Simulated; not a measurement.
# Relaxing Ca₁₁Ga₇

Level of theory: DFT PBE, scalar-relativistic, plane waves, PAW. Cutoff 420 eV, Γ-centred k mesh, Gaussian smearing, no spin polarisation in the final step.

This is the end of a relaxation of cell and atoms.

```yaml
crystal:
  lattice:
    - [0.00000, 8.05037, 8.05037]
    - [8.05037, 0.00000, 8.05037]
    - [8.05037, 8.05037, 0.00000]
  atoms:
    - { symbol: Ca, position: [0.00000, 0.00000, 0.00000] }
    - { symbol: Ca, position: [0.50000, 0.50000, 0.50000] }
    - { symbol: Ca, position: [0.12966, 0.12966, 0.12966] }
    - { symbol: Ca, position: [0.38899, 0.87034, 0.87034] }
    - { symbol: Ca, position: [0.87034, 0.38899, 0.87034] }
    - { symbol: Ca, position: [0.87034, 0.87034, 0.38899] }
    - { symbol: Ca, position: [0.12966, 0.61101, 0.12966] }
    - { symbol: Ca, position: [0.12966, 0.12966, 0.61101] }
    - { symbol: Ca, position: [0.61101, 0.12966, 0.12966] }
    - { symbol: Ca, position: [0.87034, 0.87034, 0.87034] }
    - { symbol: Ca, position: [0.50000, 0.83526, 0.50000] }
    - { symbol: Ca, position: [0.83526, 0.50000, 0.50000] }
    - { symbol: Ca, position: [0.50000, 0.83526, 0.16474] }
    - { symbol: Ca, position: [0.16474, 0.50000, 0.83526] }
    - { symbol: Ca, position: [0.83526, 0.50000, 0.16474] }
    - { symbol: Ca, position: [0.50000, 0.50000, 0.83526] }
    - { symbol: Ca, position: [0.16474, 0.83526, 0.50000] }
    - { symbol: Ca, position: [0.50000, 0.16474, 0.83526] }
    - { symbol: Ca, position: [0.50000, 0.50000, 0.16474] }
    - { symbol: Ca, position: [0.83526, 0.16474, 0.50000] }
    - { symbol: Ca, position: [0.16474, 0.50000, 0.50000] }
    - { symbol: Ca, position: [0.50000, 0.16474, 0.50000] }
    - { symbol: Ga, position: [0.22008, 0.77992, 0.22008] }
    - { symbol: Ga, position: [0.22008, 0.77992, 0.77992] }
    - { symbol: Ga, position: [0.77992, 0.22008, 0.22008] }
    - { symbol: Ga, position: [0.77992, 0.77992, 0.22008] }
    - { symbol: Ga, position: [0.22008, 0.22008, 0.77992] }
    - { symbol: Ga, position: [0.77992, 0.22008, 0.77992] }
    - { symbol: Ga, position: [0.30941, 0.30941, 0.30941] }
    - { symbol: Ga, position: [0.92823, 0.69059, 0.69059] }
    - { symbol: Ga, position: [0.69059, 0.92823, 0.69059] }
    - { symbol: Ga, position: [0.69059, 0.69059, 0.92823] }
    - { symbol: Ga, position: [0.30941, 0.07177, 0.30941] }
    - { symbol: Ga, position: [0.30941, 0.30941, 0.07177] }
    - { symbol: Ga, position: [0.07177, 0.30941, 0.30941] }
    - { symbol: Ga, position: [0.69059, 0.69059, 0.69059] }
```

Formation energies are uncorrected and refer to the elements' standard structures at the same level.

Question: What space group does it have?

Answer: Fm-3m (No. 225). Conventional cell: a = 16.101 Å. Around Ca on Wyckoff site a (1 atom of the primitive cell) lie 6 Ga at 3.54 Å and 8 Ca at 3.62 Å; Ca on Wyckoff site b (1 atom of the primitive cell) is coordinated by 12 Ca at 3.82 Å; Ca on Wyckoff site f (8 atoms of the primitive cell) is coordinated by 6 Ga at 3.21–3.29 Å, 1 Ca at 3.62 Å, 6 Ca at 3.92 Å and 3 Ca at 4.18 Å; Ca on Wyckoff site i (12 atoms of the primitive cell) has 4 Ga at 3.11–3.25 Å.

Question: What is its formation energy per atom?

Answer: -0.39 eV/atom.

Question: Is it a metal?

Answer: Yes, bands cross the Fermi level on the 4×4×4 mesh.

The final run used a 4×4×4 mesh on its 36-atom cell and 0.10 eV smearing. The k mesh leaves about 4 meV/atom of noise in metals.

Cost: 2 runs of about 8.5 core-minutes in all, on Intel Xeon Platinum 8375C (Ice Lake) (shared hosts).